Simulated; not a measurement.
Calculated quadrupolar parameters for LiSbWO6

The cell is a computed structure from the Materials Project (it need not be an observed phase), taken as it stands.

```cif
data_LiSbWO6
_symmetry_space_group_name_H-M 'Imma'
_symmetry_Int_Tables_number 74
_cell_length_a 7.2087
_cell_length_b 7.4259
_cell_length_c 10.3456
_cell_angle_alpha 90.000
_cell_angle_beta 90.000
_cell_angle_gamma 90.000
loop_
_atom_site_label
_atom_site_type_symbol
_atom_site_symmetry_multiplicity
_atom_site_Wyckoff_symbol
_atom_site_fract_x
_atom_site_fract_y
_atom_site_fract_z
Li Li 4 b 0.0000 0.0000 0.5000
Sb Sb 4 d 0.2500 0.2500 0.7500
W W 4 a 0.0000 0.5000 0.0000
O7 O 16 j 0.1941 0.4437 0.8777
O8 O 4 e 0.0000 0.2500 0.6656
O15 O 4 e 0.5000 0.2500 0.4451
```

One atom of each set is listed; the run and its k-mesh use a cell of 18 atoms with edges of 7.32, 7.32, 7.32 Å.

Computed with an electronic-structure code: DFT, r2SCAN, plane waves and PAW, scalar-relativistic, 500 eV cutoff, Γ-centred 5×5×5 k-points, Fermi–Dirac smearing 0.02 eV.

V_zz is the principal component of the electric field gradient with the largest magnitude, η = (V_xx − V_yy)/V_zz and C_Q = eQV_zz/h.

⁷Li: I = 3/2, Q = -40.10 mb; ¹²¹Sb: I = 5/2, Q = -543.0 mb; 17O: I = 5/2, Q = -25.58 mb. Nuclear quadrupole moments: year-2017 set (Pyykkö).

Q: Give the quadrupolar parameters of the distinct sites.

A: 

| site | atoms | first shell | V_zz (10²¹ V/m²) | η | C_Q (MHz) |
| --- | --- | --- | --- | --- | --- |
| Li | 2 | 6 O at 2.53–2.58 Å | 0.21 | 0.30 | -0.200 |
| Sb | 2 | 6 O at 1.99–2.00 Å | -2.26 | 0.83 | 29.7 |
| W | 2 | 6 O at 1.93–1.94 Å | 8.42 | 0.56 | – |
| O7 | 8 | 1 W at 1.93 Å, 1 Sb at 1.99 Å, angle 137°; also 1 Li at 2.58 Å | 8.08 | 0.23 | -5.00 |
| O8 | 2 | 2 Sb at 2.00 Å, angle 128°; also 2 Li at 2.53 Å | -10.17 | 0.81 | 6.29 |
| O15 | 2 | 2 W at 1.94 Å, angle 146° | 3.60 | 0.36 | -2.23 |

At O15 V_zz runs parallel to the line that joins its two neighbours (within 1°).

W has no stable isotope with a ground-state quadrupole moment in the table, so no C_Q is given.

At this cell the r2SCAN pressure is -7 GPa, so with r2SCAN the cell would shrink if it were relaxed. The entry's cell may itself be off. The largest force is 0.8 eV/Å, so the atoms aren't at the calculated equilibrium and relaxing them would move these values. Without spin–orbit coupling the gradients at and beside W can be off by some per cent, at some sites by more. With these PAW files V_zz is typically within 2 to 3 % of all-electron values, but misses above 10 % occur on Li, Sb.

Timing: the run behind this (18 atoms in its input) needed 1.9 min on one thread of Arm Neoverse V2. Launch command: `dft run input.yaml --threads 1 --pin off --max-ram 2560MiB --backend cpu --events-out ev --progress --plain --runs-dir out`. The host was shared, so the time is rough. The program was a development build.
